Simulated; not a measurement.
Before relaxation, (001) slab as cut from the bulk (NbAs, I4_1md (No. 109), (0 0 1) face):

```
CELL_PARAMETERS angstrom
3.43931 0.00000 0.00000
0.00000 3.43931 0.00000
0.00000 0.00000 24.63950
ATOMIC_POSITIONS crystal
As 0.00000 0.00000 0.30439
Nb 0.50000 0.50000 0.34273
As 0.50000 0.00000 0.42202
Nb 0.00000 0.50000 0.46036
As 0.50000 0.50000 0.53964
Nb 0.00000 0.00000 0.57798
As 0.00000 0.50000 0.65727
Nb 0.50000 0.00000 0.69561
```

Level of theory: DFT PBEsol, scalar-relativistic, plane waves, PAW. Cutoff 420 eV; k points 10×10×1 on the computed 8-atom cell (Γ-centred); Gaussian smearing, width 0.10 eV; no spin polarisation. A dipole correction removes the field between periodic images along c.

All atoms are free. The cell is fixed. Force threshold 0.02 eV/Å.

Q: Where does it end?

A: The energy falls by 0.074 eV in 5 steps, to:

```
CELL_PARAMETERS angstrom
3.43931 0.00000 0.00000
0.00000 3.43931 0.00000
0.00000 0.00000 24.63950
ATOMIC_POSITIONS crystal
As 0.00000 0.00000 0.30385
Nb 0.50000 0.50000 0.34281
As 0.50000 0.00000 0.42223
Nb 0.00000 0.50000 0.46136
As 0.50000 0.50000 0.54030
Nb 0.00000 0.00000 0.57909
As 0.00000 0.50000 0.65898
Nb 0.50000 0.00000 0.69137
```

Cost: 1 run of about 6.8 core-minutes, on Intel Xeon Processor @ 2.70GHz (shared hosts).